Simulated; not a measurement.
# SnS: band structure with B3LYP

SnS:

```
Sn S
1.0
     0.00000    3.26514    3.26514
     3.26514    0.00000    3.26514
     3.26514    3.26514    0.00000
Sn S
1 1
Direct
  0.00000 0.00000 0.00000
  0.25000 0.25000 0.25000
```

Measurements of this composition are mostly on another form, of space group No. 62.

```yaml
Program: an electronic-structure code
Task: band structure
Functional: B3LYP
Potentials_or_basis: built-in PAW
Cutoff: "420 eV (not typed: the program's choice for these potentials)"
k_mesh: 4 × 4 × 4
Occupations: fermi-dirac, width 0.05 eV
Spin: no spin polarisation
Path: "[[\"G\", \"X\", \"W\", \"K\", \"G\", \"L\", \"U\", \"W\", \"L\", \"K\"], [\"U\", \"X\"]]"
Points_for_each_segment_of_the_path: 4
```

```yaml
Pressure: 1.0 GPa
Band_gap_on_the_k_mesh: 1.05 eV, indirect (least direct gap 1.67 eV)
Band_gap_along_the_path: 1.05 eV, indirect (least direct gap 1.67 eV)
```

Levels at the corners of the path, in eV from the valence-band top:
| point | band 6 | band 7 | band 8 | band 9 | band 10 | band 11 | band 12 | band 13 | band 14 | band 15 |
| --- | --- | --- | --- | --- | --- | --- | --- | --- | --- | --- |
| Γ | -14.22 | -5.47 | -2.64 | -2.64 | -2.64 | 2.78 | 2.78 | 2.78 | 6.55 | 9.05 |
| X | -13.43 | -8.04 | -3.88 | -3.88 | -0.61 | 1.05 | 5.62 | 5.62 | 6.72 | 9.18 |
| W | -13.43 | -8.00 | -4.21 | -4.10 | 0.00 | 2.94 | 3.15 | 5.39 | 6.55 | 9.33 |
| K | -13.45 | -7.98 | -4.36 | -3.67 | -0.45 | 2.22 | 4.65 | 4.93 | 6.54 | 9.31 |
| Γ | -14.22 | -5.47 | -2.64 | -2.64 | -2.64 | 2.78 | 2.78 | 2.78 | 6.55 | 9.05 |
| L | -13.64 | -7.75 | -3.16 | -3.16 | -2.20 | 3.52 | 3.52 | 4.24 | 8.03 | 9.24 |
| U | -13.45 | -7.98 | -4.36 | -3.67 | -0.45 | 2.22 | 4.65 | 4.93 | 6.54 | 9.31 |
| W | -13.43 | -8.00 | -4.21 | -4.10 | 0.00 | 2.94 | 3.15 | 5.39 | 6.55 | 9.33 |
| L | -13.64 | -7.75 | -3.16 | -3.16 | -2.20 | 3.52 | 3.52 | 4.24 | 8.03 | 9.24 |
| K | -13.45 | -7.98 | -4.36 | -3.67 | -0.45 | 2.22 | 4.65 | 4.93 | 6.54 | 9.31 |
| U | -13.45 | -7.98 | -4.36 | -3.67 | -0.45 | 2.22 | 4.65 | 4.93 | 6.54 | 9.31 |
| X | -13.43 | -8.04 | -3.88 | -3.88 | -0.61 | 1.05 | 5.62 | 5.62 | 6.72 | 9.18 |

Run time: 42 s on 1 × NVIDIA H100 80GB HBM3 with 2 threads of AMD EPYC 7R13 Processor (Zen 3), with other jobs on the host, peak memory 1.6 GiB.

Caveat: spin-orbit coupling is left out, which moves the levels of the heavy elements; the PAW data sets come from PBE, with cores solved anew for the run's functional, which leaves a small shift of forces and pressure; the thresholds are loose for stress.
